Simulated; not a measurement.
LuF₃ (P-3m1): the band gap by level of theory

All numbers come from an electronic-structure code. No magnetic order and no zero-point or thermal motion.

Structure: LuF₃ (P-3m1) from a database structure, at its r2SCAN minimum. Space group P-3m1 (No. 164), trigonal; a = 3.866 Å, c = 4.268 Å in the conventional setting, 13.81 Å³ an atom. Lu is surrounded by 8 F at 2.13–2.28 Å; F is surrounded by 3 Lu at 2.28 Å; F is surrounded by 2 Lu at 2.13 Å.

```cif
data_structure
_symmetry_space_group_name_H-M 'P 1'
_symmetry_Int_Tables_number 1
_cell_length_a 3.8660
_cell_length_b 3.8660
_cell_length_c 4.2675
_cell_angle_alpha 90.000
_cell_angle_beta 90.000
_cell_angle_gamma 120.000
_cell_volume 55.24
loop_
_atom_site_label
_atom_site_type_symbol
_atom_site_fract_x
_atom_site_fract_y
_atom_site_fract_z
_atom_site_occupancy
Lu1 Lu 0.00000 0.00000 0.50000 1
F1 F 0.33333 0.66667 0.60951 1
F2 F 0.66667 0.33333 0.39049 1
F3 F 0.00000 0.00000 0.00000 1
```

Relaxed lattice by functional, symmetry kept:
```csv
functional,k mesh,a (Å),c (Å),volume (Å³/atom)
PBE,12×12×6,3.926,4.309,14.38
r2SCAN,12×12×6,3.866,4.268,13.81
PBEsol,12×12×6,3.864,4.261,13.77
LDA,12×12×6,3.799,4.211,13.16
HSE06,6×6×4,3.894,4.284,14.07
```

On this one geometry the levels give:
```tsv
level	k mesh	gap (eV)	kind	edges	least direct gap (eV)	rough cost
LDA	12×12×6	6.43	indirect	K → Γ	6.62	14 core-seconds
PBE	12×12×6	6.79	indirect	K → Γ	6.97	14 core-seconds
PBE+SOC	12×12×6	6.43	indirect	K → Γ	6.52	90 core-seconds
r2SCAN	12×12×6	7.26	indirect	K → Γ	7.43	23 core-seconds
r2SCANh	6×6×4	8.65	indirect	K → Γ	8.86	2.8 core-minutes
HSE06	6×6×4	9.43	indirect	K → Γ	9.63	2.4 core-minutes
DDH-PBE0	6×6×4	12.16	indirect	M → Γ	12.36	4 core-minutes
PBE0	6×6×4	10.19	indirect	K → Γ	10.40	2.4 core-minutes
LC-ωPBE	6×6×4 alone	14.75	indirect	K → Γ	15.02	80 core-seconds
```
PBE: smearing of 0.02 eV; the others have fixed occupations.
Wave cutoffs: 420 eV, 500 eV (r2SCAN, r2SCANh).
A mesh marked alone had no extra points solved.
Costs come from shared machines and give only the order; PBE's includes the band path. The runs had 2 threads of Arm Neoverse V2, on a shared host.

HSE06 gives an indirect gap of 9.43 eV, from K to Γ; the least direct gap is 9.63 eV at Γ. Spin-orbit coupling changes the PBE gap by -0.36 eV, to 6.43 eV.

r2SCAN covers 18 % of the step from PBE to HSE06, while HSE06 needs about 6 times r2SCAN's cost (on a coarser mesh). For gaps to 0.1 eV, spin-orbit coupling (up to 0.45 eV here) has to be included. All these functionals give a gap of the same kind, indirect.

r2SCAN (ground state on 6×6×6): The electronic dielectric tensor ε∞ is 2.34 in all directions. Born charges, averaged over directions: Lu +3.77, F -1.28 to -1.24 e. PBE (ground state on 6×6×6): ε∞: 2.45 along x and y, 2.44 along z. Born charges, averaged over directions: Lu +3.81, F -1.30 to -1.26 e.

On the PBEsol cell (a = 3.864 Å, c = 4.261 Å), with PBEsol: The zone-centre optical frequencies run from 130 to 443 cm⁻¹, none imaginary (the rest of the zone wasn't tested). With the long-range field the highest mode reaches 566 cm⁻¹. The electronic dielectric tensor ε∞ is 2.48 along x and y, 2.47 along z. With the ions relaxed, ε⁰ is 13.6 along x and y, 6.6 along z. Born charges, averaged over directions: Lu +3.82, F -1.30 to -1.26 e.

Only the levels marked +SOC include spin-orbit coupling.

The meshes of the hybrids are coarse, so their gaps aren't converged to the digits shown.
